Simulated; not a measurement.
**Zone-centre phonons of YTl at 15 GPa: input and output**

The calculation used DFT PBEsol, scalar-relativistic, plane waves, PAW.

Launched with:
```bash
dft run input.yaml --threads 1 --pin off --max-ram 3072MiB --backend cpu --events-out ev --progress --plain --runs-dir out
```

Input (bare energies are in eV):
```yaml
crystal:
  lattice:
    - [3.5399081721, 0.0, 0.0]
    - [0.0, 3.5399081721, 0.0]
    - [0.0, 0.0, 3.5399081721]
  atoms:
    - { symbol: "Y", position: [0.5, 0.5, 0.5] }
    - { symbol: Tl, position: [0.0, 0.0, 0.0] }
basis:
  ecutwfc: 420
kpoints:
  mp_grid: { grid: [12, 12, 12] }
hamiltonian:
  xc: pbesol
scf:
  occupations: { method: fermi_dirac, width: 0.15 }
output:
  eigenvalues: true
phonons:
  method: dfpt
  eigenvectors: true
```

The end of the output:
```
--- Phonons (Γ-DFPT): 2 representative perturbations + reference, on 196 of 1728 k-points (Σ response iterations 5) ---
  k mesh reduced under 8 symmetry operations, with k and −k counted as one. Each operation leaves every solved perturbation unchanged. A smaller set is not used because it would not reduce the number of displacements ...
  ASR residual: 6.326e-4 → 0.000e0 eV/Å²; symmetrization residual: 3.672e-6 eV/Å²
  ASR residual per site (eV/Å²): 6.33e-4 2.22e-5
  Γ frequencies (cm⁻¹): 0.00 0.00 0.00 144.52 144.52 144.52
  non-analytic LO–TO correction: not included (Born effective charges unavailable; polar crystals: no LO–TO splitting at Γ)
```

Time: 25 s on 1 thread of Arm Neoverse V2 (shared host), peak memory 0.69 GiB.

In a metal, frequencies and elastic constants depend on the k mesh and the smearing, soft modes and shear constants most. Spin–orbit coupling is left out, which can shift energies with elements as heavy as these. Other phases may be more stable at this pressure.